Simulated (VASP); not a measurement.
# BN: convergence, self-consistent run

BN, sheet, 2 atoms in the cell. PBEsol; PAW potentials N, B (PBE set). VASP 6.6.1.

Wanted: levels at the zone centre within 0.01 eV.

What the run is for: levels.

Levels at the zone centre: counted from the valence top at that point.

POSCAR:
```
BN
1.0
    2.4982400000      0.0000000000      0.0000000000
   -1.2491200000     -2.1635393048      0.0000000000
    0.0000000000      0.0000000000    -16.0000000000
N B
1 1
Direct
    0.0000000000      0.0000000000      0.5000000000
    0.3333333334      0.6666666666      0.5000000000
```

The series start from Plane-wave cutoff (eV): 520; k-point mesh: 10 × 10 × 1; Precision mode (PREC): Accurate; Electronic threshold (eV): 1e-6; Bands in all (NBANDS): 14; Aspherical gradient terms in the spheres (LASPH): yes; Electronic algorithm: ALGO=Normal; Density mixing: defaults; Delay and inner steps: defaults. Each series keeps the choices made before it, and each single choice may use up half of a tolerance.

## Plane-wave cutoff (eV)

| Plane-wave cutoff (eV) | Levels at the zone centre, largest deviation (eV) | SCF iterations |
|---|---|---|
| 400 | 0.014 | 19 |
| 460 | 0.002 | 19 |
| 520 | 0.002 | 19 |
| 600 | 0.001 | 19 |
| 720 (reference) | 0.000 | 19 |

Chosen: 460, the loosest value from which every tighter one stays within half of the tolerance.

## k-point mesh

| k-point mesh | Levels at the zone centre, largest deviation (eV) | SCF iterations |
|---|---|---|
| 3 × 3 × 1 | 0.052 | 20 |
| 4 × 4 × 1 | 0.007 | 19 |
| 5 × 5 × 1 | 0.007 | 20 |
| 7 × 7 × 1 | 0.000 | 19 |
| 8 × 8 × 1 | 0.000 | 19 |
| 10 × 10 × 1 | 0.000 | 19 |
| 13 × 13 × 1 | 0.000 | 19 |
| 16 × 16 × 1 | 0.000 | 19 |
| 20 × 20 × 1 (reference) | 0.000 | 19 |

Chosen: 7 × 7 × 1.

## Precision mode (PREC)

| Precision mode (PREC) | Levels at the zone centre, largest deviation (eV) | SCF iterations |
|---|---|---|
| SingleN | 0.059 | 20 |
| Normal | 0.005 | 19 |
| Accurate (reference) | 0.000 | 19 |

Chosen: Accurate; the one before it in the list is off by more than half of the tolerance.

## Electronic threshold (eV)

| Electronic threshold (eV) | Levels at the zone centre, largest deviation (eV) | SCF iterations |
|---|---|---|
| 0.001 | 0.043 | 12 |
| 0.0001 | 0.043 | 12 |
| 1e-5 | 0.000 | 18 |
| 1e-6 | 0.000 | 19 |
| 1e-7 | 0.000 | 21 |
| 1e-8 (reference) | 0.000 | 22 |

Chosen: 1e-5.

## Bands in all (NBANDS)

| Bands in all (NBANDS) | Levels at the zone centre, largest deviation (eV) | SCF iterations |
|---|---|---|
| 5 | 0.002 | 17 |
| 6 | 0.001 | 17 |
| 8 | 0.002 | 17 |
| 10 | 0.001 | 17 |
| 14 | 0.000 | 18 |
| 24 (reference) | 0.000 | 18 |

Chosen: 5.

## Aspherical gradient terms in the spheres (LASPH)

| Aspherical gradient terms in the spheres (LASPH) | Levels at the zone centre, largest deviation (eV) | SCF iterations |
|---|---|---|
| yes | 0.000 | 17 |
| no | 0.006 | 17 |

Chosen: yes.

## Electronic algorithm

| Electronic algorithm | Levels at the zone centre, largest deviation (eV) | SCF iterations |
|---|---|---|
| ALGO=Normal | 0.000 | 17 |
| ALGO=Fast | 0.006 | 18 |
| ALGO=All ISEARCH=1 | 0.002 | 16 |
| ALGO=All ISEARCH=0 | 0.002 | 16 |
| ALGO=Damped TIME=0.4 | 0.001 | 21 |
| ALGO=Damped TIME=0.1 | 0.001 | 36 |
| ALGO=Old Fast | 0.001 | 18 |

Chosen: ALGO=Normal.

All of these runs have EDIFF = 1e-5, as chosen above, so part of the differences may be unfinished self-consistency or another electronic state.

## Density mixing

| Density mixing | Levels at the zone centre, largest deviation (eV) | SCF iterations |
|---|---|---|
| defaults | 0.000 | 17 |
| AMIN=0.01 | 0.001 | 18 |
| AMIX=0.2 AMIN=0.01 | 0.004 | 20 |
| BMIX=3.0 AMIN=0.01 | 0.002 | 30 |
| AMIX=0.1 BMIX=0.0001 | 0.001 | 13 |
| AMIX=0.8 | 0.003 | 16 |
| AMIX=0.6 | 0.002 | 17 |
| BMIX=0.5 | 0.005 | 16 |

Chosen: defaults.

## Delay and inner steps

| Delay and inner steps | Levels at the zone centre, largest deviation (eV) | SCF iterations |
|---|---|---|
| defaults | 0.000 | 17 |
| NELMDL=-2 | 0.002 | 16 |
| NELMDL=-8 | 0.000 | 20 |
| NELMDL=-12 | 0.001 | 24 |
| NRMM=2 | 0.002 | 18 |
| NRMM=6 | 0.000 | 17 |
| WEIMIN=0.001 | 0.000 | 17 |

Chosen: defaults.

## All choices together

| Input | Levels at the zone centre, largest deviation (eV) |
|---|---|
| the program's defaults (naive) | 0.035 |
| chosen settings | 0.005 |
| reference settings throughout | 0.000 |

The tolerance is met.

Values of the reference run: Levels at the zone centre: 0, 0, 6.114 eV from the valence top at Gamma.

## The input

INCAR:
```
SYSTEM = BN
  ALGO = Normal
  DIPOL = 0.5 0.5 0.500
  EDIFF = 1E-5
  EFERMI = MIDGAP
  ENCUT = 460
  GGA = PS
  GGA_COMPAT = .FALSE.
  IDIPOL = 3
  ISIF = 0
  ISMEAR = 0
  LASPH = .TRUE.
  LCHARG = .FALSE.
  LDIPOL = .TRUE.
  LREAL = .FALSE.
  LWAVE = .FALSE.
  NBANDS = 5
  NELM = 120
  PREC = Accurate
  SIGMA = 0.03
```

KPOINTS:
```
Automatic mesh
0
Gamma
  7 7 1
  0 0 0
```

Commands:
```
cat potpaw_PBE.64/N/POTCAR potpaw_PBE.64/B/POTCAR > POTCAR
mpirun -np 1 vasp_std > vasp.out
```

Limits: The sheet's bonds weren't relaxed.

The chosen input took VASP 6.6.1 9.9 s on 1 core (Intel Xeon Platinum 8488C (Sapphire Rapids)), a shared host.

## An input that fails: cutoff far too low

It runs to its end, but against the unchanged starting input it is off by 0.707 eV in the levels at the zone centre.

Changes against the starting input:
```
- NELM = 120
- ENCUT = 520
+ NELM = 81
+ ENCUT = 220
```
